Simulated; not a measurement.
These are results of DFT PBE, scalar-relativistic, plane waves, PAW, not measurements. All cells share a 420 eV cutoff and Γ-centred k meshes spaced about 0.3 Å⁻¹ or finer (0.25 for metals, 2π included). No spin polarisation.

A search over trial structures of Sc3InB gave this relaxed cell.

```
CELL_PARAMETERS angstrom
4.68843 0.00000 0.00000
0.00000 4.68843 0.00000
0.00000 0.00000 4.68843
ATOMIC_POSITIONS crystal
Sc 0.00000 0.50000 0.50000
Sc 0.50000 0.00000 0.50000
Sc 0.50000 0.50000 0.00000
In 0.00000 0.00000 0.00000
B 0.50000 0.50000 0.50000
```

Problem. Is it a true minimum?

Solution. As far as tested, yes. The phonons on a 2×2×2 q mesh of the computed 5-atom cell show no imaginary mode. (Phonon run: 8×8×8 k mesh, Gaussian smearing of 0.10 eV.) After random moves of the atoms it relaxes back. The optical modes at Γ run from 115 to 445 cm⁻¹, and the highest mode on the mesh lies at 502 cm⁻¹. The cell is of the antiperovskite type. Sc has 2 B at 2.34 Å, 4 In at 3.32 Å and 8 Sc at 3.32 Å; In is surrounded by 12 Sc at 3.32 Å; around B lie 6 Sc at 2.34 Å. It has the structure into which a cell as deposited in COD relaxes.

Phonons of metals hang on the k mesh and the smearing.

Wall time of the runs, where recorded: PBE cell relaxation (3 runs, 5 atoms), 58 to 63 s each on one thread; PBE phonon run, 6.9 min on 3 threads. They ran on Intel Xeon at 2.5 GHz (Skylake/Cascade Lake). Each time covers all that its run computed. The hosts were shared with other jobs. The program was a development build.
